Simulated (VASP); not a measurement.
# SnS (Pnma) in VASP: further runs, part 2 of 2

VASP 6.6.1. The steps go on from the part before.

## Step 3: Phonons, PBE

The input, POSCAR:

```
SnS
1.0
   11.2000000000      0.0000000000      0.0000000000
    0.0000000000      3.9870000000      0.0000000000
    0.0000000000      0.0000000000      4.3340000000
Sn S
4 4
Direct
    0.8806000000      0.7500000000      0.8802000000
    0.6194000000      0.2500000000      0.3802000000
    0.3806000000      0.7500000000      0.6198000000
    0.1194000000      0.2500000000      0.1198000000
    0.1492000000      0.7500000000      0.5207000000
    0.3508000000      0.2500000000      0.0207000000
    0.6492000000      0.7500000000      0.9793000000
    0.8508000000      0.2500000000      0.4793000000
```

The input, INCAR.step1:

```
SYSTEM = SnS
PREC     = Accurate       ! precision mode
ENCUT    = 600            ! plane-wave cutoff, eV
EDIFF    = 1E-8           ! SCF threshold, eV
ISMEAR   = 0              ! smearing method
SIGMA    = 0.02           ! smearing width, eV
LREAL    = .FALSE.        ! projectors in reciprocal space
LASPH    = .TRUE.         ! aspherical terms in the spheres
NELM     = 100            ! most SCF steps
ALGO     = Fast           ! electronic algorithm
ISIF     = 3              ! what is computed and relaxed
LWAVE    = .FALSE.        ! write WAVECAR
LCHARG   = .FALSE.        ! write CHGCAR
GGA      = PE             ! functional
IBRION   = 2              ! ionic algorithm
NSW      = 40             ! ionic steps
EDIFFG   = -0.002         ! ionic threshold
KPAR     = 4
```

The input, INCAR.step2:

```
SYSTEM = SnS
PREC     = Accurate       ! precision mode
ENCUT    = 600            ! plane-wave cutoff, eV
EDIFF    = 1E-8           ! SCF threshold, eV
ISMEAR   = 0              ! smearing method
SIGMA    = 0.02           ! smearing width, eV
LREAL    = .FALSE.        ! projectors in reciprocal space
LASPH    = .TRUE.         ! aspherical terms in the spheres
NELM     = 100            ! most SCF steps
ALGO     = Fast           ! electronic algorithm
ISIF     = 2              ! what is computed and relaxed
LWAVE    = .FALSE.        ! write WAVECAR
LCHARG   = .FALSE.        ! write CHGCAR
GGA      = PE             ! functional
IBRION   = 8              ! ionic algorithm
NSW      = 1              ! ionic steps
LEPSILON = .TRUE.         ! dielectric tensor by DFPT
KPAR     = 4
```

The input, KPOINTS:

```
Automatic mesh
0
G
  4 8 6
  0 0 0
```

Potentials or basis: VASP PAW PBE potentials, release 64 (Sn_d, S).

Launch:

```bash
cat potpaw_PBE.64/Sn_d/POTCAR potpaw_PBE.64/S/POTCAR > POTCAR
cp INCAR.step1 INCAR
mpirun -np 4 vasp_std > vasp.out
cp CONTCAR POSCAR
cp INCAR.step2 INCAR
mpirun -np 4 vasp_std > vasp.out
```

OUTCAR:

```text
SYSTEM = SnS
   PREC = Accurate
   ENCUT = 600
   EDIFF = 1E-8
   ISMEAR = 0
   LREAL = .FALSE.
   LASPH = .TRUE.
   NELM = 100
   ISIF = 2
   GGA = PE
   IBRION = 8
   NSW = 1
   LEPSILON = .TRUE.

 ion  position               nearest neighbor table
   1  0.879  0.750  0.871-   7 2.66   8 2.69   8 2.69   4 3.62   4 3.62
   2  0.621  0.250  0.371-   8 2.66   7 2.69   7 2.69   3 3.62   3 3.62
   3  0.379  0.750  0.629-   5 2.66   6 2.69   6 2.69   2 3.62   2 3.62
   4  0.121  0.250  0.129-   6 2.66   5 2.69   5 2.69   1 3.62   1 3.62
   5  0.150  0.750  0.523-   3 2.66   4 2.69   4 2.69
   6  0.350  0.250  0.023-   4 2.66   3 2.69   3 2.69
   7  0.650  0.750  0.977-   1 2.66   2 2.69   2 2.69
   8  0.850  0.250  0.477-   2 2.66   1 2.69   1 2.69

  LATTYP: Found a simple orthorhombic cell.
 ALAT       =     4.0217371758
 B/A-ratio  =     1.1067248718
 C/A-ratio  =     2.8442659702

  Lattice vectors:

 A1 = (   0.0000000000,   4.0217371758,   0.0000000000)
 A2 = (   0.0000000000,   0.0000000000,   4.4509565605)
 A3 = (  11.4388901905,   0.0000000000,   0.0000000000)

[... 1602 lines left out ...]
  7X     3.509130   -0.000000   -0.015075    1.409755   -0.000000   -0.463223   -0.856066   -0.000000   -0.014519   -0.668356   -0.000000   -0.146193    0.966209    0.000000    0.119274    0.890888   -0.000000   -0.180538   -4.986266    0.000000    0.570261   -0.265294    0.000000    0.130013
  7Y     0.000000    0.211710    0.000000   -0.000000    1.876951    0.000000    0.000000   -0.023736   -0.000000    0.000000   -0.009324    0.000000   -0.000000    0.001668   -0.000000   -0.000000    0.227948    0.000000    0.000000   -3.190276   -0.000000   -0.000000    0.905059    0.000000
  7Z     0.269586    0.000000    0.069611   -0.828513    0.000000    2.946134    0.231085   -0.000000   -0.046776    0.175860    0.000000    0.057176   -0.120069   -0.000000   -0.024609   -0.180506    0.000000    0.244098    0.578663   -0.000000   -4.150238   -0.126106    0.000000    0.904604
  8X     1.409755    0.000000    0.463223    3.509130    0.000000    0.015075   -0.668356    0.000000    0.146193   -0.856066    0.000000    0.014519    0.890888    0.000000    0.180538    0.966209   -0.000000   -0.119274   -0.265294   -0.000000   -0.130013   -4.986266   -0.000000   -0.570261
  8Y     0.000000    1.876951    0.000000   -0.000000    0.211710    0.000000   -0.000000   -0.009324    0.000000   -0.000000   -0.023736   -0.000000    0.000000    0.227948    0.000000    0.000000    0.001668   -0.000000    0.000000    0.905059    0.000000   -0.000000   -3.190276   -0.000000
  8Z     0.828513    0.000000    2.946134   -0.269586    0.000000    0.069611   -0.175860    0.000000    0.057176   -0.231085   -0.000000   -0.046776    0.180506    0.000000    0.244098    0.120069   -0.000000   -0.024609    0.126106    0.000000    0.904604   -0.578663   -0.000000   -4.150238

 Eigenvectors and eigenvalues of the dynamical matrix
 ----------------------------------------------------

   1 f  =    8.283698 THz    52.048011 2PiTHz  276.314429 cm-1    34.258608 meV
             X         Y         Z           dx          dy          dz
     10.049118  3.016303  3.874835    -0.211212   -0.000000   -0.047585
      7.109217  1.005434  1.649356    -0.211212    0.000000    0.047585
      4.329673  3.016303  2.801600     0.211212   -0.000000   -0.047585
      1.389772  1.005434  0.576122     0.211212    0.000000    0.047585
      1.715920  3.016303  2.326779    -0.429956   -0.000000   -0.135142
      4.003525  1.005434  0.101301    -0.429956    0.000000    0.135142
      7.435366  3.016303  4.349656     0.429956   -0.000000   -0.135142
      9.722970  1.005434  2.124178     0.429956    0.000000    0.135142
[... 243 lines left out ...]
  24 f/i=    0.009591 THz     0.060262 2PiTHz    0.319923 cm-1     0.039665 meV
             X         Y         Z           dx          dy          dz
     10.049118  3.016303  3.874835    -0.000000    0.443161    0.000000
      7.109217  1.005434  1.649356    -0.000000    0.443161    0.000000
      4.329673  3.016303  2.801600    -0.000000    0.443161    0.000000
      1.389772  1.005434  0.576122    -0.000000    0.443161    0.000000
      1.715920  3.016303  2.326779    -0.000000    0.231535    0.000000
      4.003525  1.005434  0.101301    -0.000000    0.231535    0.000000
      7.435366  3.016303  4.349656    -0.000000    0.231535    0.000000
      9.722970  1.005434  2.124178    -0.000000    0.231535    0.000000

--------------------------------------------------------------------------------------------------------

 MACROSCOPIC STATIC DIELECTRIC TENSOR IONIC CONTRIBUTION
 ------------------------------------------------------
          12.803067    -0.000000    -0.000000
          -0.000000    23.362213     0.000000
          -0.000000     0.000000    14.122403
 ------------------------------------------------------

 ELASTIC MODULI CONTR FROM IONIC RELAXATION (kBar)
 Direction    XX          YY          ZZ          XY          YZ          ZX
 --------------------------------------------------------------------------------
 XX        -747.9231   -131.1975    -86.8952     -0.0000     -0.0000     -0.0000
 YY        -131.1975   -171.7008   -248.4004     -0.0000     -0.0000      0.0000
 ZZ         -86.8952   -248.4004   -461.1594      0.0000     -0.0000      0.0000
 XY          -0.0000     -0.0000      0.0000    -43.1308      0.0000     -0.0000
 YZ          -0.0000     -0.0000     -0.0000      0.0000   -207.9126      0.0000
 ZX          -0.0000     -0.0000      0.0000     -0.0000      0.0000    -61.6847
 --------------------------------------------------------------------------------

 PIEZOELECTRIC TENSOR IONIC CONTR  for field in x, y, z        (C/m^2)
          XX          YY          ZZ          XY          YZ          ZX
  --------------------------------------------------------------------------------
  x     0.00000     0.00000     0.00000     0.00000    -0.00000     0.00000
  y     0.00000     0.00000    -0.00000     0.00000     0.00000    -0.00000
  z    -0.00000    -0.00000     0.00000     0.00000     0.00000     0.00000
```

OSZICAR.step1:

```text
N       E                     dE             d eps       ncg     rms          rms(c)
DAV:   1     0.955868731197E+03    0.95587E+03   -0.40195E+04  6256   0.244E+03
DAV:   2     0.135954010632E+03   -0.81991E+03   -0.79491E+03  5792   0.701E+02
DAV:   3    -0.246852144784E+02   -0.16064E+03   -0.15440E+03  6904   0.226E+02
[... 506 lines left out ...]
RMM:   5    -0.354615562713E+02    0.74513E-07   -0.42581E-06  8720   0.115E-02    0.476E-03
RMM:   6    -0.354615564407E+02   -0.16936E-06   -0.29101E-07  8201   0.298E-03    0.362E-03
RMM:   7    -0.354615557981E+02    0.64264E-06   -0.27807E-07  6351   0.259E-03    0.547E-03
RMM:   8    -0.354615557867E+02    0.11303E-07   -0.81655E-08  6725   0.216E-03    0.181E-03
RMM:   9    -0.354615557855E+02    0.12751E-08   -0.18772E-08  3449   0.784E-04
  34 F= -.35461556E+02 E0= -.35461556E+02  d E =-.544194E-05
```

Hardware: 4 MPI ranks of Intel Xeon 6975P-C (Granite Rapids), shared host.

What came out:

| Property | Result |
| --- | --- |
| Relaxed volume | 25.60 Å³/atom |
| Relaxed cell | a = 11.439 Å, b = 4.022 Å, c = 4.451 Å, α = 90.00°, β = 90.00°, γ = 90.00° |
| Space group after relaxing (to 0.05 Å) | Pnma (No. 62) |
| Electronic dielectric tensor (diagonal) | 13.35, 13.92, 12.76 |
| Born charges (mean of the diagonal) | Sn +3.40; S -3.40 e |
| Highest phonon frequency at Γ, LO-TO splitting left out | 276 cm⁻¹ |

The path:
```
step  energy change (eV)  largest force (eV/Å)  pressure (GPa)  volume (Å³)
   1              0.0000                0.1393            2.28       193.53
   2             -0.0413                0.2310           -0.77       203.32
   3             -0.0497                0.1270            0.08       200.37
   4             -0.0530                0.1044            0.06       200.94
   5             -0.0590                0.0386            0.03       202.62
   6             -0.0552                0.0907            0.04       206.00
   7             -0.0600                0.0114            0.03       203.70
   8             -0.0613                0.0238           -0.04       204.30
   9             -0.0614                0.0320           -0.08       204.61
  10             -0.0619                0.0168            0.10       204.30
  11             -0.0620                0.0137            0.05       204.38
  12             -0.0620                0.0161           -0.05       204.80
  13             -0.0620                0.0102            0.00       204.62
  14             -0.0621                0.0089           -0.01       204.65
  15             -0.0622                0.0071           -0.02       204.74
  16             -0.0622                0.0110           -0.04       204.92
  17             -0.0622                0.0084           -0.04       204.84
  18             -0.0622                0.0061           -0.02       204.80
  19             -0.0623                0.0071            0.00       204.75
  20             -0.0623                0.0133            0.04       204.63
  21             -0.0623                0.0094            0.02       204.70
  22             -0.0623                0.0094            0.01       204.72
  23             -0.0623                0.0101            0.00       204.77
  24             -0.0623                0.0144           -0.03       204.87
  25             -0.0623                0.0122           -0.02       204.83
  26             -0.0624                0.0117           -0.02       204.83
  27             -0.0624                0.0108           -0.02       204.83
  28             -0.0625                0.0083           -0.02       204.83
  29             -0.0626                0.0041           -0.02       204.83
  30             -0.0626                0.0053           -0.02       204.83
  31             -0.0626                0.0032           -0.02       204.83
  32             -0.0626                0.0032           -0.02       204.83
  33             -0.0626                0.0031            0.02       204.70
  34             -0.0626                0.0007            0.00       204.76
```

Final structure:
```
CELL_PARAMETERS angstrom
11.43889 0.00000 0.00000
0.00000 4.02174 0.00000
0.00000 0.00000 4.45096
ATOMIC_POSITIONS crystal
Sn 0.87850 0.75000 0.87056
Sn 0.62150 0.25000 0.37056
Sn 0.37850 0.75000 0.62944
Sn 0.12150 0.25000 0.12944
S 0.15001 0.75000 0.52276
S 0.34999 0.25000 0.02276
S 0.65001 0.75000 0.97724
S 0.84999 0.25000 0.47724
```

Phonon frequencies in cm⁻¹ (negative: imaginary):
```
              q point                                                                       frequencies
(0.000, 0.000, 0.000)  0 0 0 35 40 48 58 64 70 83 84 88 149 160 181 186 187 190 196 211 212 213 217 276
```

Electronic dielectric tensor:
```
13.35  0.00  0.00
 0.00 13.92  0.00
 0.00  0.00 12.76
```

Born effective charge tensors (e):
atom 1, Sn
```
 3.41  0.00  0.16
 0.00  3.70  0.00
-0.70  0.00  3.11
```
atom 2, Sn
```
 3.41  0.00 -0.16
 0.00  3.70  0.00
 0.70  0.00  3.11
```
atom 3, Sn
```
 3.41  0.00 -0.16
 0.00  3.70  0.00
 0.70  0.00  3.11
```
atom 4, Sn
```
 3.41  0.00  0.16
 0.00  3.70  0.00
-0.70  0.00  3.11
```
atom 5, S
```
-3.41  0.00 -0.79
 0.00 -3.70  0.00
-0.62  0.00 -3.11
```
atom 6, S
```
-3.41  0.00  0.79
 0.00 -3.70  0.00
 0.62  0.00 -3.11
```
atom 7, S
```
-3.41  0.00  0.79
 0.00 -3.70  0.00
 0.62  0.00 -3.11
```
atom 8, S
```
-3.41  0.00 -0.79
 0.00 -3.70  0.00
-0.62  0.00 -3.11
```

## Step 4: How close it comes

Step 2. Against the measured gap of SnS, 1.16 eV (indirect; 20 K; “Linear dichroism of the optical properties of SnS and SnSe van der Waals crystals”, 2024, arxiv:2409.17412), the calculated 0.98 eV is off by -0.18 eV. 2 values of this kind are on record (1.09 to 1.16 eV); this one was drawn at random. Spin-orbit coupling on Sn is left out. The value is that of PBE on a finite k mesh, which can miss the band edges, without temperature or zero-point motion. Semilocal functionals fall short of measured gaps as a rule.
